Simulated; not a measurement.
**Convergence of NiO2 with the k-point mesh**

All numbers below come from an electronic-structure code, DFT PBE, scalar-relativistic, plane waves, PAW.

```cif
data_structure
_symmetry_space_group_name_H-M 'P 1'
_symmetry_Int_Tables_number 1
_cell_length_a 2.8315
_cell_length_b 2.7938
_cell_length_c 4.8498
_cell_angle_alpha 106.721
_cell_angle_beta 107.714
_cell_angle_gamma 59.859
_cell_volume 31.18
loop_
_atom_site_label
_atom_site_type_symbol
_atom_site_fract_x
_atom_site_fract_y
_atom_site_fract_z
_atom_site_occupancy
Ni1 Ni 0.98959 0.99792 0.00493 1
O1 O 0.75037 0.72517 0.23532 1
O2 O 0.26157 0.26009 0.78271 1
```

- plane-wave cutoff: 420 eV
- occupation rule: Gaussian smearing, 0.02 eV
- spin treatment: unpolarised

The atoms are held and the k-point mesh is swept. Energies are extrapolated to zero smearing and count from the reference run, 10×10×6. The cell was strained and its atoms displaced at random, so that forces don't vanish. The meshes are Γ-centred. Pressure is positive in compression.

Times are rough; the reference took 37 s on 1 thread of Intel(R) Xeon(R) Processor @ 2.50GHz (Skylake/Cascade Lake), with other jobs on the host, peak memory 0.48 GiB.

(1) One run gave ΔE = 1722 meV/atom and P = 4.80 GPa. Which k-point mesh did it use, of 1×1×1, 4×4×2, 6×6×4, 8×8×4?

Answers

(1) 1×1×1. All runs:

```csv
mesh,ΔE (meV/atom),P (GPa),largest change of a force component (eV/Å),gap on mesh (eV),irreducible points,wall time (s)
1×1×1,1722,4.80,1.648,1.950,1,1.4
4×4×2,6.05,-7.69,0.049,0.898,20,3
6×6×4,-0.08,-7.86,0.006,0.917,76,9.3
8×8×4,0.03,-7.86,0.001,0.803,132,16
10×10×6,0.00,-7.85,0.000,0.821,304,37
```